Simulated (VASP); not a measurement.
**AgBr in VASP 6.6.1, single-point calculation**

INCAR

```
LDAUTYPE = 2
ISIF = 2
LCHARG = .FALSE.
ISMEAR = -4
NBANDS = 16
SIGMA = 0.1
PREC = Accurate
LDAUL = 2 -1
IBRION = -1
NSW = 0
LDAUU = 8.0 0
LWAVE = .FALSE.
LDAUJ = 0 0
GGA = PE
EDIFF = 1E-7
ENCUT = 520
LMAXMIX = 4
LREAL = .FALSE.
LDAU = .TRUE.
NELM = 76
LASPH = .TRUE.
```

KPOINTS

```
KPOINTS created by Atomic Simulation Environment
0
Monkhorst-Pack
8 8 8
0 0 0
```

POSCAR

```
Ag Br
 1.0000000000000000
     0.0000000000000000    2.9020191395000001    2.8822322298000000
     2.9020191395000001    0.0000000000000000    2.8822322298000000
     2.9020191395000001    2.9020191395000001    0.0000000000000000
 Ag  Br
   1   1
Cartesian
  0.0000000000000000  0.0000000000000000  0.0000000000000000
  2.9020191395000001  2.9020191395000001  2.8822322297999996
```

The recommended PBE PAW datasets give the neutral cell 18 valence electrons.

Command

```
mpirun -np 1 vasp_std
```

Q: Predict the outcome of this run.

A: It converged. Results: gap between bands v and c on the k mesh 2.13 eV; least direct gap on the k mesh 2.94 eV; pressure 0.5 GPa. Band v is the last that the valence electrons fill when counted band by band, and c is the next.

OSZICAR

```
N       E                     dE             d eps       ncg     rms          rms(c)
DAV:   1     0.101698010605E+03    0.10170E+03   -0.86797E+03  4776   0.998E+02
DAV:   2     0.183798383019E+00   -0.10151E+03   -0.96453E+02  5848   0.218E+02
DAV:   3    -0.323586325027E+01   -0.34197E+01   -0.34147E+01  5512   0.416E+01
DAV:   4    -0.325383494007E+01   -0.17972E-01   -0.17971E-01  6024   0.329E+00
DAV:   5    -0.325401633247E+01   -0.18139E-03   -0.18139E-03  5608   0.318E-01    0.553E+00
DAV:   6    -0.325584724186E+01   -0.18309E-02   -0.56960E-02  5472   0.265E+00    0.357E+00
DAV:   7    -0.328214238467E+01   -0.26295E-01   -0.56603E-02  5144   0.210E+00    0.737E-01
DAV:   8    -0.328432778861E+01   -0.21854E-02   -0.43875E-03  5888   0.541E-01    0.162E-01
DAV:   9    -0.328461696991E+01   -0.28918E-03   -0.35633E-04  5888   0.137E-01    0.433E-02
DAV:  10    -0.328467292929E+01   -0.55959E-04   -0.36927E-05  5816   0.512E-02    0.270E-02
DAV:  11    -0.328468865378E+01   -0.15724E-04   -0.18451E-05  5528   0.300E-02    0.262E-03
DAV:  12    -0.328468902966E+01   -0.37588E-06   -0.41939E-07  6184   0.576E-03    0.138E-03
DAV:  13    -0.328468914187E+01   -0.11221E-06   -0.14250E-07  5096   0.299E-03    0.250E-04
DAV:  14    -0.328468915629E+01   -0.14422E-07   -0.85976E-09  3280   0.812E-04
   1 F= -.32846892E+01 E0= -.32846892E+01  d E =0.000000E+00
```

The shifted mesh misses Γ, so a band edge there is missed.

On sound settings PBE gives a gap of 0.66 eV on its mesh and a pressure of 1.0 GPa for the intended cell.

Cost: the VASP run behind this (2 atoms in its input) took 92 s (wall time) on one MPI rank of Intel Xeon Platinum 8488C. The host was shared with other jobs, which can slow a run.
